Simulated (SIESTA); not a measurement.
Fe2O3 (Hematite):

```
Fe O
1.0
     2.51900    1.45435    4.59067
    -2.51900    1.45435    4.59067
     0.00000   -2.90869    4.59067
Fe O
4 6
Direct
  0.35530 0.35530 0.35530
  0.14470 0.14470 0.14470
  0.64470 0.64470 0.64470
  0.85530 0.85530 0.85530
  0.55590 0.25000 0.94410
  0.25000 0.94410 0.55590
  0.94410 0.55590 0.25000
  0.44410 0.75000 0.05590
  0.75000 0.05590 0.44410
  0.05590 0.44410 0.75000
```

Base run:

| Quantity | Value |
| --- | --- |
| Program | SIESTA 5.4.2 |
| Functional | PW86PBE |
| Potentials or basis | PseudoDojo 0.4 standard (PBE files) |
| Basis | DZP (energy shift 0.002 Ry) |
| Grid cutoff | 800 Ry |
| Energy shift | 0.002 Ry |
| k mesh | 5 × 5 × 5 |
| Occupations | fermi-dirac, width 0.05 eV |
| Spin | collinear spin, ferromagnetic start |
| Starting moments | [3.0, 3.0, 3.0, 3.0, 0.0, 0.0, 0.0, 0.0, 0.0, 0.0] μB |

Its results: band gap on the k mesh none (metal or under the smearing width); pressure 9.2 GPa; net moment 16.17 μB per cell; site moments Fe +3.64; O +0.27 μB; largest force 0.495 eV/Å.

Problem. The run is repeated on the same cell with these changes: functional from PW86PBE to PBE; potentials or basis from PseudoDojo 0.4 standard (PBE files) to PseudoDojo 0.5 stringent (PBE files). What comes out?

Solution. Band gap on the k mesh none (metal or under the smearing width); pressure 0.0 GPa; net moment 14.77 μB per cell; site moments Fe +3.41; O +0.19 μB; largest force 0.720 eV/Å.

Caveats: semicore shells carry a single zeta, which can move pressures by several GPa and volumes by a few percent; the basis of atomic orbitals isn't converged, which shifts pressures, moduli and gaps; semilocal functionals often make such compounds metallic where correlation or magnetic order opens a gap, which also shifts bond lengths; only a ferromagnetic start was run, and an antiferromagnetic order may lie lower in energy; the potentials were made for another functional, which shifts forces and pressure (some runs).

Wall-clock times with 10 atoms in the input: PBE band structure, 6.2 min on one thread of Arm Neoverse V2; PW86PBE band structure, 7.3 min on one thread of Arm Neoverse V1. Launch command: `siesta Fe2O3.fdf > Fe2O3.out 2>&1`. The times give a sense of scale, and aren't a controlled comparison. The hosts were shared with other jobs, which can slow a run.
